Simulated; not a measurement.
# LiBi: strain energy, fitted

LiBi, P4/mmm, a = 3.349 Å, c = 4.306 Å. The structure is a Materials Project entry; whether it is the stable form wasn't checked. The program: PBE, PAW, 420 eV, Γ-centred 12×12×10 mesh on 2 atoms, Gaussian smearing 0.10 eV; no spin polarisation. Series: uniaxial strain along a, with b, c and atoms relaxed; x is the strain in per cent. y is the free energy over the unstrained cell, V0 = 24.149 Å³/atom.

| x (%) | y (meV/atom) |
| --- | --- |
| -3.0 | ? |
| -2.0 | 0.69 |
| -1.0 | 0.14 |
| 0.0 | 0.00 |
| 1.0 | 0.10 |
| 2.0 | 0.23 |
| 3.0 | 0.50 |

Q: Fit y = c2 x² + c3 x³ to the other rows, turn c2 into a modulus, and predict the missing energy.

A: Least squares on the rows shown. y = 0.1222 x² − 0.02319 x³. In eV per unit strain² c2 is 1.222; this is Young's modulus along the axis (E = ½ Y V0 ε²): 2 × 1.222 × 160.2 / (24.149) = 16.2 GPa. Energies this small carry numerical noise of a few hundredths of a meV. With a term in x⁴ added, the coefficient of x² becomes 0.09830, 20 % less, which shows how far this figure hangs on the form. At x = -3.0 the fit asked for gives 1.73 meV/atom. The run gave 2.64 meV/atom, so the fit is 0.91 meV/atom too low, 34 % of the span of the series, against an rms of 0.04 meV/atom on the fitted rows. The row lies outside the fitted range. With a term in x⁴ added, a fit to the same known rows predicts 2.02 meV/atom, which recovers part of the miss; the known rows don't hold the rest.

Spin–orbit coupling is left out, which can shift energies with elements as heavy as these.

Wall time of the runs with 2 atoms in the input, where recorded: PBE single point, 8.4 s; PBE cell relaxation (6 runs), 37 to 59 s each. They ran on one thread (processor not recorded). Each time covers all that its run computed. The program was a development build.
